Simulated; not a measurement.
# LDA, PBE, PBEsol and r²SCAN on HgPd

```yaml
crystal:
  lattice:
    - [3.02995, 0.00000, 0.00000]
    - [0.00000, 3.02995, 0.00000]
    - [0.00000, 0.00000, 3.69200]
  atoms:
    - { symbol: Hg, position: [0.00000, 0.00000, 0.00000] }
    - { symbol: Pd, position: [0.50000, 0.50000, 0.50000] }
```

Atoms are numbered in the order listed.

The cell comes from COD entry 1537801, which wasn't checked; take it as a given geometry.

Spin polarisation is left out, and whether a magnetic state lies lower isn't shown here.

Spin–orbit coupling is left out, though it moves levels of the heavy atoms by tenths of an eV or more.

One fixed cell is solved with several functionals by LAPW (all electrons), scalar-relativistically. A positive pressure means that the functional wants a larger cell.

Numerical set-up: a Γ-centred 11×11×9 k mesh, Fermi–Dirac smearing of 0.05 eV, basis error target 0.5 meV/atom, no spin polarisation.

```csv
setting,P (GPa),"lowest level at Γ above −25 eV, from the valence-band top or, without a gap, the Fermi level (eV)"
PBE,8.23,-9.74
LDA,-4.60,-9.79
PBEsol,?,-9.77
r²SCAN,4.50,?
```

Question: Give the missing entry: row "r²SCAN", column "lowest level at Γ above −25 eV, from the valence-band top or, without a gap, the Fermi level (eV)".

Answer: -10.03.

Question: Fill in "P (GPa)" for the row "PBEsol".

Answer: 0.03.

Time and hardware: 4 timed runs behind this (inputs of 2 atoms) took 18 to 94 s of wall time each, on one thread of AMD EPYC 9R45 (Zen 5), where recorded. Launch command: `dft run input.yaml --threads 1 --pin off --max-ram 2048MiB --backend cpu --events-out ev --progress --plain --runs-dir out`. Some hosts were shared, so the times are rough. The program was a development build.
